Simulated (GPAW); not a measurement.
Write an ASE script for GPAW 26.7.0 that does the following.

| Property | Result |
| --- | --- |
| Task | equation of state |
| Functional | r2SCAN |
| Potentials or basis | GPAW PAW data sets (gpaw-data 1.2.1) |
| Cutoff | 600 eV |
| Basis | pw |
| k mesh | 9 × 9 × 9 |
| Occupations | fermi-dirac, width 0.05 eV |
| Spin | no spin polarisation |
| Maxiter | 150 |
| Eos scales | [0.94, 0.96, 0.98, 1.0, 1.02, 1.04, 1.06] |

SiRu:

```
CELL_PARAMETERS angstrom
2.91612 0.00000 0.00000
0.00000 2.91612 0.00000
0.00000 0.00000 2.91612
ATOMIC_POSITIONS crystal
Ru 0.00000 0.00000 0.00000
Si 0.50000 0.50000 0.50000
```

The cell comes from a database or a generator and needn't be the stable form of this composition.

These files were run (other wordings do the same):

run.py

```python
from ase import Atoms
from ase.eos import EquationOfState
from ase.io import Trajectory
from ase.units import GPa
from gpaw import GPAW, PW

atoms = Atoms(['Ru', 'Si'],
              cell=[[2.91612407, 0.0, 0.0],
                    [0.0, 2.91612407, 0.0],
                    [0.0, 0.0, 2.91612407]],
              scaled_positions=[[0.0, 0.0, 0.0],
                                [0.5, 0.5, 0.5]],
              pbc=True)

traj = Trajectory('eos.traj', 'w')
volumes, energies = [], []
for x in [0.94, 0.96, 0.98, 1.0, 1.02, 1.04, 1.06]:
    a = atoms.copy()
    a.set_cell(atoms.cell * x**(1 / 3), scale_atoms=True)
    calc = GPAW(mode=PW(600),
                xc='MGGA_X_R2SCAN+MGGA_C_R2SCAN',
                kpts={'size': (9, 9, 9), 'gamma': True},
                occupations={'name': 'fermi-dirac', 'width': 0.05},
                nbands=20,
                convergence={'density': 1e-05, 'energy': 1e-05},
                maxiter=150,
                txt=f'eos-{x:.2f}.txt')
    a.calc = calc
    energies.append(a.get_potential_energy(force_consistent=True))
    volumes.append(a.get_volume())
    p = -a.get_stress()[:3].mean() / GPa
    calc.write(f'eos-{x:.2f}.gpw')
    traj.write(a)
    print(f'{x:.2f} {volumes[-1]:10.4f} A^3 {energies[-1]:14.6f} eV {p:9.3f} GPa', flush=True)

v0, e0, B = EquationOfState(volumes, energies, eos='birchmurnaghan').fit()
print(f'V0 = {v0:.4f} A^3, E0 = {e0:.6f} eV, B0 = {B / GPa:.2f} GPa')
```

Potentials or basis: GPAW PAW data sets (gpaw-data 1.2.1), pw.

Command:

```console
$ OMP_NUM_THREADS=1 python run.py
```

Results of the run:

| Property | Result |
| --- | --- |
| Equilibrium volume | 12.50 Å³/atom (rough: see the caveat) |
| Bulk modulus | 274 GPa (rough) |

Caveat: the PAW data sets were made with another functional, which shifts forces and pressure a little.

It took 3.8 min on 1 thread of Arm Neoverse V2, on a shared host, peak memory 0.79 GiB.
